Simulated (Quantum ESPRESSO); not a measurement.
# NiPt (P4/mmm) in Quantum ESPRESSO: reference runs, part 2 of 2

Quantum ESPRESSO 7.5.

### 3 Single point, PBEsol, collinear spin, ferromagnetic start (atoms moved at random, drawn with an rms of 0.05 Å)

File pw.in:

```
&CONTROL
  calculation = 'scf'
  prefix = 'pwscf'
  outdir = './tmp'
  pseudo_dir = './pseudo'
  tprnfor = .true.
  tstress = .true.
  disk_io = 'nowf'
/
&SYSTEM
  ibrav = 0
  nat = 2
  ntyp = 2
  ecutwfc = 45
  ecutrho = 360
  nbnd = 28
  occupations = 'smearing'
  smearing = 'fd'
  degauss = 0.00367493
  nspin = 2
  starting_magnetization(1) = 0
  starting_magnetization(2) = 0.0556
/
&ELECTRONS
  conv_thr = 4d-10
  electron_maxstep = 120
  mixing_beta = 0.3
/
ATOMIC_SPECIES
Pt   195.0840 pt_pbesol_v1.4.uspp.F.UPF
Ni    58.6934 ni_pbesol_v1.4.uspp.F.UPF
CELL_PARAMETERS angstrom
   2.7099397941    0.0000000000    0.0000000000
   0.0000000000    2.7099397941    0.0000000000
   0.0000000000    0.0000000000    3.5783200000
ATOMIC_POSITIONS crystal
Pt    -0.0057390000    0.0115520000    0.0099310000
Ni     0.4942970000    0.4906860000    0.5092740000
K_POINTS automatic
10 10 8 0 0 0
```

Potentials or basis: GBRV 1.5 PBEsol.

Command:

```
$ OMP_NUM_THREADS=1 mpirun -n 2 pw.x -nk 2 -in pw.in > pw.out
```

pw.out:

```text
This program is part of the open-source Quantum ESPRESSO suite
     for quantum simulation of materials; please cite
         "P. Giannozzi et al., J. Phys.:Condens. Matter 21 395502 (2009);
         "P. Giannozzi et al., J. Phys.:Condens. Matter 29 465901 (2017);
         "P. Giannozzi et al., J. Chem. Phys. 152 154105 (2020);
     in publications or presentations arising from this work. More details at

     K-points division:     npool     =       2
     Subspace diagonalization in iterative solution of the eigenvalue problem:
     a serial algorithm will be used

     G-vector sticks info
     --------------------
     sticks:   dense  smooth     PW     G-vecs:    dense   smooth      PW
     Sum         749     373    121                20461     7241    1369

     Using Slab Decomposition

     bravais-lattice index     =            0
     lattice parameter (alat)  =       5.1210  a.u.
     unit-cell volume          =     177.3352 (a.u.)^3
[... 316 lines left out ...]
     atom   2 (R=0.394)  charge= 16.8640  magn=  0.7974

     End of self-consistent calculation

     Number of k-points >= 100: set verbosity='high' to print the bands.

     the Fermi energy is    20.1060 ev

!    total energy              =    -553.65310379 Ry
     estimated scf accuracy    <          8.7E-11 Ry
     smearing contrib. (-TS)   =      -0.00182499 Ry
     internal energy E=F+TS    =    -553.65127880 Ry

     The total energy is F=E-TS. E is the sum of the following terms:
     one-electron contribution =    -226.02311273 Ry
     hartree contribution      =     139.22508648 Ry
     xc contribution           =     -91.86628719 Ry
     ewald contribution        =    -374.98696536 Ry

     total magnetization       =     1.13 Bohr mag/cell
     absolute magnetization    =     1.22 Bohr mag/cell

     convergence has been achieved in  19 iterations

     negative rho (up, down):  8.786E-02 8.479E-02

     Forces acting on atoms (cartesian axes, Ry/au):

     atom    1 type  1   force =     0.00001902   -0.01151445   -0.00083855
     atom    2 type  2   force =    -0.00001902    0.01151445    0.00083855

     Total force =     0.016327     Total SCF correction =     0.000003

     Computing stress (Cartesian axis) and pressure

     negative rho (up, down):  8.786E-02 8.479E-02
          total   stress  (Ry/bohr**3)                   (kbar)     P=      -57.16
  -0.00040503  -0.00000003  -0.00000000          -59.58       -0.00       -0.00
  -0.00000003  -0.00041579   0.00000165           -0.00      -61.16        0.24
  -0.00000000   0.00000165  -0.00034484           -0.00        0.24      -50.73

=------------------------------------------------------------------------------=
   JOB DONE.
=------------------------------------------------------------------------------=
```

What came out:

```
Free energy                                           : -7532.8342 eV
Pressure                                              : -5.7 GPa
Largest force                                         : 0.297 eV/Å
Band gap on the k mesh                                : none (metal or under the smearing width)
Net moment                                            : 1.13 μB per cell
Absolute moment                                       : 1.22 μB per cell
Site moments                                          : Pt +0.37; Ni +0.80 μB
Valence electrons inside the program's atomic spheres : Pt 13.47; Ni 16.86
```

Forces in eV/Å, atoms in the order of the input:
```
Pt   0.000 -0.296 -0.022
Ni   0.000  0.296  0.022
```

Stress tensor (GPa, compression positive):
```
-5.96  0.00  0.00
 0.00 -6.12  0.02
 0.00  0.02 -5.07
```

Levels at points of the mesh, in eV from the Fermi level:
Spin up:
| k point | band 14 | band 15 | band 16 | band 17 | band 18 | band 19 | band 20 | band 21 | band 22 | band 23 |
| --- | --- | --- | --- | --- | --- | --- | --- | --- | --- | --- |
| (0.00, 0.00, 0.00) | -1.75 | -1.21 | -0.26 | -0.15 | -0.13 | 2.95 | 10.72 | 11.60 | 11.64 | 17.94 |
| (0.00, 0.00, -0.50) | -2.12 | -1.92 | -1.87 | -1.79 | -1.34 | -0.70 | 15.57 | 16.20 | 16.53 | 16.56 |
| (0.00, -0.50, 0.00) | -2.63 | -1.92 | -1.84 | -1.40 | 0.14 | 2.25 | 10.85 | 11.24 | 13.84 | 13.99 |
| (0.00, -0.50, -0.50) | -0.89 | -0.51 | -0.45 | -0.42 | -0.14 | -0.12 | 5.01 | 6.90 | 16.68 | 17.05 |
| (-0.50, -0.50, 0.00) | -0.23 | -0.17 | -0.17 | 0.72 | 1.53 | 1.55 | 7.78 | 9.69 | 11.25 | 13.03 |
| (-0.50, -0.50, -0.50) | -1.55 | -1.39 | -0.87 | 0.73 | 7.04 | 7.07 | 7.08 | 8.34 | 9.00 | 9.08 |
| (-0.50, 0.00, 0.00) | -2.47 | -1.91 | -1.74 | -1.47 | 0.15 | 2.24 | 10.87 | 11.26 | 13.82 | 13.96 |
| (-0.50, 0.00, 0.50) | -0.88 | -0.52 | -0.47 | -0.37 | -0.18 | -0.15 | 5.02 | 6.91 | 16.70 | 17.07 |
Spin down:
```
              k point  band 13  band 14  band 15  band 16  band 17  band 18  band 19  band 20  band 21  band 22
   (0.00, 0.00, 0.00)    -1.64    -1.14    -0.56     0.27     0.58     0.60     2.98    10.95    11.66    11.70
  (0.00, 0.00, -0.50)    -1.86    -1.80    -1.14    -0.99    -0.95    -0.46    -0.43    15.75    16.30    16.67
  (0.00, -0.50, 0.00)    -2.00    -1.99    -1.27    -1.10    -0.71     0.84     2.49    11.03    11.50    13.94
 (0.00, -0.50, -0.50)    -1.54    -0.48    -0.37    -0.05     0.29     0.39     0.50     5.40     7.17    16.68
 (-0.50, -0.50, 0.00)     0.01     0.36     0.66     0.66     1.04     1.56     1.58     8.07     9.92    11.33
(-0.50, -0.50, -0.50)    -2.20    -1.14    -0.82     0.02     1.04     7.25     7.34     7.34     8.60     9.15
  (-0.50, 0.00, 0.00)    -2.04    -1.94    -1.17    -1.09    -0.77     0.85     2.48    11.05    11.52    13.92
  (-0.50, 0.00, 0.50)    -1.54    -0.47    -0.35    -0.07     0.28     0.36     0.48     5.41     7.18    16.70
```

Spin-orbit coupling is left out, which matters for the levels of Pt.
